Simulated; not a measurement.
**Strain and the gap of Cs2Se (Fdd2)**

A 6-atom cell of Cs2Se (Fdd2) from a materials database, relaxed with r2SCAN. Space group Fdd2 (No. 43), orthorhombic; conventional cell a = 10.764 Å, b = 19.530 Å, c = 5.508 Å, 48.24 Å³ an atom. Around Cs lie 4 Se at 3.53–3.91 Å; around Se lie 8 Cs at 3.53–3.91 Å.

The axes x, y and z are those of this cell:
```xyz
6
Lattice="0.0000 9.7649 2.7538 5.3821 0.0000 2.7538 5.3821 9.7649 0.0000" Properties=species:S:1:pos:R:3 pbc="T T T"
Cs    3.4512    8.4959    2.4970
Cs    7.3130   11.0338    2.4970
Cs   10.0041   13.3783    3.8739
Cs    6.1422   15.9163    3.8739
Se    5.3821    9.7649    5.3405
Se    2.6910    4.8824    1.2098
```

Unstrained: PBE gives an indirect gap of 1.883 eV, from k = (0.438, 0.302, -0.135) to Γ; the least direct gap is 2.138 eV at Γ. With r2SCAN the valence top lies at k = (0.438, 0.302, -0.135) and the conduction bottom at Γ, 2.295 eV higher; the smallest vertical gap, at Γ, is 2.544 eV. Meshes: PBE 6×6×6, r2SCAN 6×6×6. Strains are changes of length per length. After each strain the atoms were relaxed again with r2SCAN within the symmetry that the strain leaves, so tilts or polar shifts that break it weren't tested; points keep the names that they have in the unstrained zone. (Simulation; spin polarisation is off.)

Changes of the least gap in eV (an overlap counts as a negative gap):
```
                            strain  volume change (%)  space group     PBE  r2SCAN  energy rise, r2SCAN (meV/atom)
          uniaxial +4.47 % along y               +4.5         Fdd2  -0.105  -0.115                             3.2
biaxial +0.45 % in x and y, z held               +0.9         Fdd2  -0.025  -0.025                             0.2
          uniaxial -0.85 % along z               -0.8         Fdd2  +0.018  +0.020                             0.2
```

Uniaxial +4.47 % along y, other directions held. r2SCAN: the gap goes from 2.295 to 2.180 eV (-0.115 eV); the edges go from (0.438, 0.302, -0.135) → Γ to (0.438, 0.312, -0.135) → Γ. Stress change with r2SCAN, compression positive: xx -0.48, yy -0.45, zz -0.27 GPa.

Biaxial +0.45 % in x and y, z held. r2SCAN: the gap goes from 2.295 to 2.270 eV (-0.025 eV). Stress change with r2SCAN, compression positive: xx -0.17, yy -0.11, zz -0.09 GPa.

Uniaxial -0.85 % along z, other directions held. r2SCAN: the gap goes from 2.295 to 2.315 eV (+0.020 eV). Stress change with r2SCAN, compression positive: xx +0.11, yy +0.06, zz +0.16 GPa.

The runs are scalar-relativistic, without spin-orbit coupling.

Where an edge lies off the special points, it is a point of the mesh or the k point where a search put PBE's edge or least direct gap, reused for the other functionals, whose own edges may lie a little apart.

Coordinates of k points refer to the reciprocal vectors of the primitive cell of the runs.

Wall times with 6 atoms in the input: PBE single point (4 runs), 13 to 16 s each; r2SCAN single point (4 runs), 28 to 35 s each. They ran on 4 threads of Intel Xeon Platinum 8259CL (Skylake/Cascade Lake). Launch command: `dft run input.yaml --threads 4 --pin off --max-ram 4608MiB --backend cpu --events-out ev --progress --plain --runs-dir out`. Each time covers all that its run computed. The hosts were shared, so the times are rough. The program was a development build.
